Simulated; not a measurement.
**InGaAs2: ideal shear of a crystal plane**

Theory: DFT PBEsol, scalar-relativistic, plane waves, PAW. Cutoff 420 eV, Γ-centred 13×13×3 k-points, Gaussian smearing of 0.15 eV. No spin polarisation. Energies are free energies at this smearing, counted from the undisturbed cell; pressure is positive in compression.

The starting cell (relaxed at this level; it needn't be the usual structure):

```yaml
crystal:
  lattice:
    - [-2.07647, -3.59655, 0.00000]
    - [2.07647, -3.59655, 0.00000]
    - [0.00000, 0.00000, 20.42399]
  atoms:
    - { symbol: In, position: [0.00000, 0.00000, 0.39780] }
    - { symbol: In, position: [0.33333, 0.33333, 0.73113] }
    - { symbol: In, position: [0.66667, 0.66667, 0.06447] }
    - { symbol: Ga, position: [0.00000, 0.00000, 0.89844] }
    - { symbol: Ga, position: [0.33333, 0.33333, 0.23177] }
    - { symbol: Ga, position: [0.66667, 0.66667, 0.56511] }
    - { symbol: As, position: [0.00000, 0.00000, 0.77872] }
    - { symbol: As, position: [0.33333, 0.33333, 0.11205] }
    - { symbol: As, position: [0.66667, 0.66667, 0.44538] }
    - { symbol: As, position: [0.00000, 0.00000, 0.26884] }
    - { symbol: As, position: [0.33333, 0.33333, 0.60218] }
    - { symbol: As, position: [0.66667, 0.66667, 0.93551] }
```

The cut lies on the cell's a–b face, a (0 0 -1) plane (indices in the standard cell, whose axes needn't be the Cartesian ones shown) of area 14.94 Å², between layers 2.63 Å apart. Vector c is tilted by f times 1·a + 1·b (length 7.193 Å) with the atoms' Cartesian places fixed: one unrelaxed fault a cell. The traction is dγ/du, the slope of γ against the slip u in Å.

```csv
f,γ (mJ/m²),traction (GPa)
0.0000,0,0.0
0.0833,107,3.8
0.1667,467,7.9
0.3333,1215,0.0
0.5000,897,-1.5
0.6667,935,0.0
0.8333,415,-6.7
```

**Question.** Read off the first barrier and the stress needed to climb it, and compare with Frenkel's sinusoid.

**Answer.** The first sampled maximum lies at f = 0.333, a slip of 2.40 Å, with γ ≈ 1215 mJ/m², which stands in for the unstable fault energy γ_us, and the steepest sampled slope before it is 7.9 GPa. A sinusoid γ = γ_us sin²(πu/λ) with its maximum there has λ = 4.79 Å and a largest slope πγ_us/λ = 8.0 GPa (1 mJ/m² per Å = 0.01 GPa). The stand-in is too high: a rotation axis of order three or more passes through this point, so the curvature is the same in every direction of the plane and the point is a peak of the γ-surface, which slip goes round.

**Question.** Is there a metastable fault on this line?

**Answer.** The samples dip to a local minimum of 897 mJ/m² at f = 0.500. It lies off the rotation axes, between two maxima that lie on them, so it is most likely the pass between two peaks of the γ-surface: a saddle for slip across the line, a better estimate of γ_us, and no metastable fault.

The cut is rigid; relaxing the faces lowers these energies and usually the stresses.

In a metal these slopes depend on the k mesh and the smearing.

Cost: 7 runs of about 16 core-minutes in all, on AMD EPYC 9R45 (Zen 5) (shared hosts).